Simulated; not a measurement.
**Deforming CdAg**

```
CELL_PARAMETERS angstrom
3.35272 0.00000 0.00000
0.00000 3.35272 0.00000
0.00000 0.00000 3.35272
ATOMIC_POSITIONS crystal
Cd 0.50000 0.50000 0.50000
Ag 0.00000 0.00000 0.00000
```

Atom numbers follow the list: Cd1, Ag2.

Structure from Materials Project entry mp-2642 (possibly hypothetical), not relaxed further.

Method: DFT, r2SCAN, all-electron LAPW, scalar-relativistic.

Sampling and basis: a Γ-centred 11×11×11 k mesh, Fermi–Dirac smearing of 0.05 eV, basis error target 1 meV/atom, no spin polarisation.

The unchanged cell is at -0.67 GPa.

In a metal, stresses and small energies carry noise from the k mesh.

x, y and z are the Cartesian axes of the cell as listed; fractional coordinates follow a strain, and an engineering shear is twice the off-diagonal strain component.

**Question.** One change gave: energy change under 1 meV/atom; stress change (xx, yy, zz, yz, xz, xy) 0.00, 0.00, 0.05, 0.00, 0.00, -0.60 GPa, compression positive. Which change was it?
A. xy engineering shear strain of +1.5 %
B. atom 2 (Ag) moved by (0.2000, 0.0000, 0.0000) Å
C. xy engineering shear strain of -1.5 %

**Answer.** A. For xy engineering shear strain of -1.5 %: energy change under 1 meV/atom; stress change (xx, yy, zz, yz, xz, xy) 0.00, 0.00, 0.05, 0.00, 0.00, 0.60 GPa, compression positive. For atom 2 (Ag) moved by (0.2000, 0.0000, 0.0000) Å: energy change +33 meV/atom; stress change (xx, yy, zz, yz, xz, xy) 0.61, 1.73, 1.73, 0.00, 0.00, 0.00 GPa, compression positive; change of the force on Ag2 (-0.649, 0.000, 0.000) eV/Å.

**Question.** What force constant does this one finite step give for Ag2 along its displacement (all its periodic images move with it)?

**Answer.** k = −ΔF·u/|u|² = 3.24 eV/Å², so the force pulls the atom back.

Cost: 4 timed runs behind this (inputs of 2 atoms) took 32 to 39 s of wall time each, on one thread of Arm Neoverse V1 (where recorded). Launch command: `dft run input.yaml --threads 1 --pin off --max-ram 2048MiB --backend cpu --events-out ev --progress --plain --runs-dir out`. Some hosts were shared, so the times are rough. The program was a development build.
